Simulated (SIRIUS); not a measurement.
**CuO in SIRIUS: the effect of potentials**

CuO:

```xyz
2
Lattice="0.0000 2.1166 2.1166 2.1166 0.0000 2.1166 2.1166 2.1166 0.0000" Properties=species:S:1:pos:R:3 pbc="T T T"
Cu    1.9814    1.9843    0.1219
O     2.2518    2.2488    1.9946
```

The cell comes from a database or a generator and needn't be the stable form of this composition.

The cell isn't the ideal one: atom 2 moved 0.45 Å.

Alike in all runs:

| Item | Value |
| --- | --- |
| Program | SIRIUS 7.10.0 |
| Task | single point |
| Functional | PBE |
| k mesh | 5 × 5 × 5 |
| Occupations | fermi-dirac, width 0.05 eV |
| Spin | no spin polarisation |

```tsv
potentials	cutoff	pressure (GPa)	largest force (eV/Å)
PseudoDojo 0.4.1 PBE standard (scalar relativistic)	1254 eV	18.5	0.90
SPMS 1.0 PBE (norm-conserving)	1254 eV	19.2	0.93
PseudoDojo 0.4 PBE stringent (scalar relativistic)	1416 eV	18.5	0.90
SG15 1.2 PBE (norm-conserving)	1254 eV	18.7	0.98
GBRV 1.5 PBE (ultrasoft)	557 eV	?	?
PseudoDojo 0.5 PBE stringent (scalar relativistic)	1416 eV	18.5	0.90
PseudoDojo 0.5 PBE standard (scalar relativistic)	1254 eV	18.5	0.90
```

**Question.** What does the run with potentials GBRV 1.5 PBE (ultrasoft) give?

**Answer.** Pressure 19.9 GPa; largest force 0.97 eV/Å.

Caveats: all runs use coarse meshes; an odd number of electrons without spin polarisation forces a metal; a magnetic or distorted state may lie lower; the run has no spin polarisation.

Timing: 7 timed runs behind this (PBE single point; inputs of 2 atoms) took 29 to 70 s of wall time each (median 63 s), on one thread of Arm Neoverse V1. The hosts were shared with other jobs.
